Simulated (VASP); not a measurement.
A run of VASP 6.6.1 is set up as follows.

Contents of INCAR:

```
PREC = Accurate ; ENCUT = 600
EDIFF = 1E-6 ; ISMEAR = -1
SIGMA = 0.05 ; LREAL = F
LASPH = T ; NELM = 60
ALGO = Normal ; ISIF = 3
LWAVE = F ; LCHARG = F
GGA = RE ; IBRION = 2
NSW = 40 ; EDIFFG = -0.005
```

KPOINTS

```
regular mesh
0
Gamma
  5 5 5
```

The input POSCAR:

```
Ti3AlC
1.0
    4.1699373300      0.0000000000      0.0000000000
    0.0000000000      4.1699373300      0.0000000000
    0.0000000000      0.0000000000      4.1699373300
Ti Al C
3 1 1
Direct
    0.0000000000      0.5000000000      0.5000000000
    0.5000000000      0.0000000000      0.5000000000
    0.5000000000      0.5000000000      0.0000000000
    0.0000000000      0.0000000000      0.0000000000
    0.5000000000      0.5000000000      0.5000000000
```

Potentials or basis: VASP PAW PBE potentials, release 64 (Ti_sv, Al, C).

Run with:

```console
$ cat potpaw_PBE.64/Ti_sv/POTCAR potpaw_PBE.64/Al/POTCAR potpaw_PBE.64/C/POTCAR > POTCAR
$ mpirun -np 1 vasp_std > vasp.out
```

Q: Predict the relaxed volume.

A: 14.82 Å³/atom.

Q: What does it give for the band gap on the k mesh?

A: None (metal or under the smearing width).

Q: Estimate the relaxed cell.

A: a = 4.200 Å, b = 4.200 Å, c = 4.200 Å, α = 90.00°, β = 90.00°, γ = 90.00°.

The path:
```csv
step,energy change (eV),largest force (eV/Å),pressure (GPa),volume (Å³)
1,0.0000,0.0000,3.30,72.51
2,-0.0009,0.0000,-2.95,75.69
3,-0.0160,0.0000,0.00,74.09
```

Caveat: the PAW data sets were made with another functional, which shifts forces and pressure a little.

The revPBE cell relaxation behind this (5 atoms in its input) took 69 s of wall time on one MPI rank of Intel Xeon Platinum 8488C (Sapphire Rapids). The host was shared with other jobs.
